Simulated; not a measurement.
SrO: the effect of functional

SrO:

```
CELL_PARAMETERS angstrom
3.48075 0.00000 0.00000
-1.74038 3.01442 0.00000
0.00000 0.00000 6.09038
ATOMIC_POSITIONS crystal
Sr 0.66667 0.33333 0.75000
Sr 0.33333 0.66667 0.25000
O 0.00000 0.00000 0.50000
O 0.00000 0.00000 0.00000
```

Measurements of this composition are mostly on another form, of space group No. 225.

The cell isn't the ideal one: volume scaled by 0.94.

Alike in all runs:

- Program: an electronic-structure code
- Task: single point
- Potentials or basis: all-electron LAPW, scalar-relativistic
- Cutoff: 207 eV (chosen from the basis error)
- Basis error allowed: 0.002 eV/atom
- k mesh: 9 × 9 × 5
- Occupations: fermi-dirac, width 0.05 eV
- Spin: no spin polarisation

**Question.** One run gave: gap on the mesh 2.97 eV; pressure -0.2 GPa. Which functional did it use?
A. r2SCAN
B. LDA
C. PBEsol

**Answer.** B.

```csv
functional,gap on the mesh (eV),pressure (GPa)
LDA,2.97,-0.2
PBEsol,3.03,3.3
r2SCAN,3.58,5.8
```

Caveats: an odd mesh through Γ misses points on the zone boundary, where band edges often lie.

Wall time of the runs with 4 atoms in the input: PBEsol single point, 13 s; LDA single point, 14 s; r2SCAN single point, 15 s. They ran on 2 threads of Intel Xeon at 2.7 GHz. This isn't a like-for-like benchmark. The hosts were shared, and the program was a development build.
